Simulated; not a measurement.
The system is KI.

```
I K
1.0
     0.00000    3.53277    3.53277
     3.53277    0.00000    3.53277
     3.53277    3.53277    0.00000
I K
1 1
Direct
  0.50000 0.50000 0.50000
  0.00000 0.00000 0.00000
```

```yaml
Program: an electronic-structure code
Task: relaxation of cell and atoms
Functional: RPBE
Potentials_or_basis: all-electron LAPW, scalar-relativistic
Basis_error_allowed: 0.001 eV/atom
k_mesh: 7 × 7 × 7
Occupations: fermi-dirac, width 0.05 eV
Spin: no spin polarisation
```

At the start: volume 44.09 Å³/atom.

Question: How do energy, volume and symmetry change on relaxing?

Answer: Over 5 steps the energy falls by 33.7 meV/atom and the volume is 51.06 Å³/atom (+15.8 %); space group Fm-3m (No. 225, to 0.05 Å).

The path:
```
step  energy change (eV)  largest force (eV/Å)  volume (Å³)
   1              0.0000                0.0000        88.18
   2             -0.0425                0.0000        93.30
   3             -0.0664                0.0000       100.36
   4             -0.0675                0.0000       102.12
   5             -0.0675                0.0000       102.12
```

Final structure:
```yaml
crystal:
  lattice:
    - [0.00000, 3.70993, 3.70993]
    - [3.70993, 0.00000, 3.70993]
    - [3.70993, 3.70993, 0.00000]
  atoms:
    - { symbol: I, position: [0.50000, 0.50000, 0.50000] }
    - { symbol: K, position: [0.00000, 0.00000, 0.00000] }
```

Caveat: the volume moved by over 15 %.

Cost: the RPBE cell relaxation behind this (2 atoms in its input) needed 13 s of wall time on one thread of Arm Neoverse V2, with a peak memory of 0.25 GiB. Launch command: `dft run input.yaml --threads 1 --pin off --max-ram 3072MiB --backend cpu --events-out ev --progress --plain --runs-dir out`. The host was shared, so the time is rough. The program was a development build.
